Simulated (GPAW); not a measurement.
Set up this calculation in GPAW 26.7.0, as an ASE script.

```yaml
Task: relaxation of cell and atoms
Functional: PBEsol
Potentials_or_basis: PAW data sets generated in the run's folder for this functional
Cutoff: 600 eV
Basis: pw
k_mesh: 8 × 8 × 8
Occupations: fermi-dirac, width 0.05 eV
Spin: collinear spin, ferromagnetic start
Starting_moments: "[0.0, 4.0] μB"
Maxiter: 150
Optimizer: BFGS
Fmax: 0.02 eV/Å
Max_steps: 60
Convergence: density=1e-05 forces=0.0001
```

MnAu:

```
CELL_PARAMETERS angstrom
3.20776 0.00000 0.00000
0.00000 3.20776 0.00000
0.00000 0.00000 3.20776
ATOMIC_POSITIONS crystal
Au 0.00000 0.00000 0.00000
Mn 0.50000 0.50000 0.50000
```

The cell comes from a database or a generator and needn't be the stable form of this composition.

The input as run:

run.py

```python
from ase import Atoms
from ase.filters import FrechetCellFilter
from ase.io import write
from ase.optimize import BFGS
from gpaw import GPAW, PW, setup_paths

setup_paths.insert(0, '.')

atoms = Atoms(['Au', 'Mn'],
              cell=[[3.20775807, 0.0, 0.0],
                    [0.0, 3.20775807, 0.0],
                    [0.0, 0.0, 3.20775807]],
              scaled_positions=[[0.0, 0.0, 0.0],
                                [0.5, 0.5, 0.5]],
              pbc=True)
atoms.set_initial_magnetic_moments([0.0, 4.0])

calc = GPAW(mode=PW(600),
            xc='PBEsol',
            kpts={'size': (8, 8, 8), 'gamma': True},
            occupations={'name': 'fermi-dirac', 'width': 0.05},
            nbands=26,
            convergence={'density': 1e-05, 'forces': 0.0001},
            maxiter=150,
            txt='gpaw.txt')
atoms.calc = calc
opt = BFGS(FrechetCellFilter(atoms), trajectory='relax.traj', logfile='-')
done = opt.run(fmax=0.02, steps=60)
calc.write('gs.gpw')
write('result.traj', atoms)
print('Converged:', done)
print('Cell:', atoms.cell.cellpar().round(4))
print('Volume:', round(atoms.get_volume(), 4))
print(atoms.get_scaled_positions().round(5))
```

Potentials or basis: PAW data sets generated in the run's folder for this functional, pw.

Run with:

```bash
$ gpaw-setup -f PBEsol Au Mn
$ OMP_NUM_THREADS=1 python run.py
```

Results of the run:

| Property | Result |
| --- | --- |
| Relaxed volume | 15.81 Å³/atom |
| Relaxed cell | a = 3.162 Å, b = 3.162 Å, c = 3.162 Å, α = 90.00°, β = 90.00°, γ = 90.00° |
| Space group after relaxing (to 0.05 Å) | Pm-3m (No. 221) |
| Energy gained by relaxing | 12.2 meV/atom |
| Ionic steps | 4 |
| Pressure after relaxing | 0.0 GPa |
| Band gap on the k mesh | none (metal or under the smearing width) |
| Net moment | 3.92 μB per cell |
| Site moments | Au +0.06; Mn +3.66 μB |

Caveat: with these Cu and Au data sets, volumes or pressures lay over 1.5 % or 2 GPa off other programs in two to four cells of ten; each step starts from the last one's moments, so a moment once lost doesn't come back; the real-space grid changes only in steps as the cell moves.

Run time: 2.1 min on 1 thread of Arm Neoverse V2 (shared host), peak memory 0.3 GiB.
